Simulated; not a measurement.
A sound run on NiO2 (P-3m1), no U (DFT, PBE, PAW with the program's default frozen-core files, scalar-relativistic):

```yaml
crystal:
  lattice:
    - [2.798781865, 0.0, 0.0]
    - [-1.3993909325, 2.4238161948, 0.0]
    - [0.0, 0.0, 4.618273]
  atoms:
    - { symbol: Ni, position: [0.0, 0.0, 0.5], spin: 1.5 }
    - { symbol: O, position: [0.6666666667, 0.3333333333, 0.706039] }
    - { symbol: O, position: [0.3333333333, 0.6666666667, 0.293961] }
magnetization:
  spin_polarized: true
kpoints:
  mp_grid: { grid: [9, 9, 5] }
scf:
  occupations: { method: fermi_dirac, width: 0.03 }
hamiltonian:
  xc: pbe
  pseudopotentials: { kind: paw }
output:
  forces: true
  stress: true
  eigenvalues: true
  hubbard: { sites: [{ species: Ni, l: d }] }
  populations: true
```

It converged in 12 iterations. The moments died out: the run ends unmagnetised. Pressure 2.86 GPa.

The input is then changed, output keys apart:

```diff
+  algorithm: density_mixing
```

Q: What happens?

A: The calculation finished and met its thresholds. Free energy -6971.7417 eV against -6971.7417 eV, cell moment 0.00 μB, pressure 2.86 GPa. The change did no harm here: the energy is that of the sound run to 1 meV per atom.
```
Engine: dft
Pseudopotentials: kind: paw
Pseudopotential: Ni, paw, valence charge 18, recommended cutoff 420 eV (normal), Ni.paw
Pseudopotential: O, paw, valence charge 6, recommended cutoff 420 eV (normal), O.paw
Functional definition: PBE
  parameter kappa = 0.804
  parameter beta = 0.06672455060314922
  exchange = pbe_x(kappa = kappa, mu = beta*pi^2/3)
  correlation = pbe_c(beta = beta)
Crystal: 3 atoms, lattice volume = 31.329 Å³
Basis set: ecut = 420 eV, 603 PW (Γ), exchange–correlation on 40×40×64 points (8 copies of the dense FFT grid, shifted against one another)
Bands: 20, of which v1, the nominal top of the filled ones, is band 15 counted from 1 (14 counted from 0)
Symmetry: 12 space group operations
Space group: P-3m1 (ITA 164), of the structure as read, at distance tolerance 3.2e-5 Å
Magnetic group: BNS 164.85 (UNI 1315), of the structure as read, at distance tolerance 3.2e-5 Å
k-points: 50 of 405
Non-local potential: Ni, projectors of the file, l = 0: 3, l = 1: 2, l = 2: 3, l = 3: 1
Non-local potential: O, projectors of the file, l = 0: 2, l = 1: 2, l = 2: 1
PAW form: soft (Blöchl's): semilocal exchange-correlation on the pseudo side does not see the compensation charge
PAW one-centre angular grid: Ni, 590 points (default); XC on 64 Gauss nodes
PAW one-centre angular grid: O, 110 points (default); XC on 64 Gauss nodes
Initial density: superposition of atomic densities (chi_scale 0.1, normalization cell, long waves kept (reshape's long-wave potential 0.19 eV rms))
Starting moments: Σ|m| = 1.5 μB on 1 of 3 sites
[...]
  Σ components = -6971.741700   (vs F -6971.741700, Δ=0.00e0)
--- Forces (eV/Å), atoms counted from 1 ---
  atom   1  Ni     0.00000000     0.00000000     0.00000000
  atom   2  O      0.00000000     0.00000000    -0.04168888
  atom   3  O      0.00000000     0.00000000     0.04168888
  max |Σ_I F_I| component: 1.85e-17 eV/Å
--- Stress (GPa, compression-positive) ---
        3.616653       0.000000      -0.000000
        0.000000       3.616653       0.000000
       -0.000000       0.000000       1.332156
  P = ⅓ Tr σ = 2.8552 GPa (28.552 kbar)
--- Band table (eV; the first three rows and the last of 100) ---
  k-point 0 ↑: bands = ["-96.9176", "-57.3438", "-57.3438", "-57.0854", "-12.3007", "-9.8833", "1.5014", "1.8560", "1.8560", "5.1720", "5.1720", "6.2394", "6.2394", "6.5677", "6.8625", "9.5142", "9.5142", "14.9936", "18.4347", "22.2302"]
  k-point 1 ↑: bands = ["-96.9176", "-57.3438", "-57.3438", "-57.0854", "-12.2640", "-9.9486", "1.7106", "1.8589", "1.8589", "5.1711", "5.1711", "6.0545", "6.2263", "6.2263", "7.0598", "9.5279", "9.5279", "15.4624", "18.3001", "21.9675"]
  k-point 2 ↑: bands = ["-96.9176", "-57.3438", "-57.3438", "-57.0854", "-12.2007", "-10.0575", "1.8641", "1.8641", "2.1149", "5.1695", "5.1695", "5.3969", "6.2055", "6.2055", "7.1588", "9.5508", "9.5508", "16.5642", "17.6995", "21.5882"]
  k-point 49 ↓: bands = ["-96.9124", "-57.3789", "-57.3789", "-57.0772", "-10.2435", "-10.2435", "1.6763", "1.6763", "2.3437", "3.9235", "3.9235", "4.3545", "5.4951", "6.4558", "6.4558", "8.9084", "8.9084", "21.0528", "22.0713", "22.8337"]
--- Löwdin populations: 3 sites ---
  site symbol       q [e]    m [muB]
     0     Ni     16.7386     0.0000
     1      O      6.5725    -0.0000
     2      O      6.5725    -0.0000
  spilling = 0.003881 (of n_electrons = 30.000000)
```

Run times: of two timed runs behind this (inputs of 3 atoms), the shorter took 4 s of wall time and the longer 5.8 s, on 2 threads of Intel Xeon Platinum 8259CL (Skylake/Cascade Lake). Launch command: `dft run input.yaml --threads 2 --pin off --max-ram 6144MiB --backend cpu --events-out ev --progress --plain --runs-dir out`. The hosts were shared with other jobs. The program was a development build.
